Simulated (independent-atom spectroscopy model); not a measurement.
# NiB₂Mo₂: microprobe k-ratios

Material: NiB₂Mo₂, density 8.837 g/cm³ (from a cell in the Crystallography Open Database). Simulated microprobe data: single-scattering Monte Carlo (8000 tracks, Dirac elastic cross sections, Joy-Luo stopping), k-ratios against notional pure-element standards, absorption on the way out, no fluorescence or Coster-Kronig feeding. H to Be give no line. Absorption of lines under 1 keV comes from tables that are poor there, so their k-ratios are uncertain by tens of per cent; lines near an edge of the matrix are ill-defined too.

Beam 20 keV at normal incidence, take-off angle 40°.

| line | mass share (%) | k-ratio | k / mass fraction | escaping fraction | mean depth (nm) |
| --- | --- | --- | --- | --- | --- |
| Ni Kα | 21.6 | 0.221 | 1.03 | 0.95 | 250 |
| B Kα | 7.9 | 0.0590 | 0.74 | 0.10 | 350 |
| Mo Lα | 70.5 | 0.643 | 0.91 | 0.73 | 310 |

Run: 1.0 s of CPU time on 1 thread of Intel(R) Xeon(R) Processor @ 2.60GHz (shared host), peak memory 0.87 GiB. The time includes the standards where they had not yet been cached.
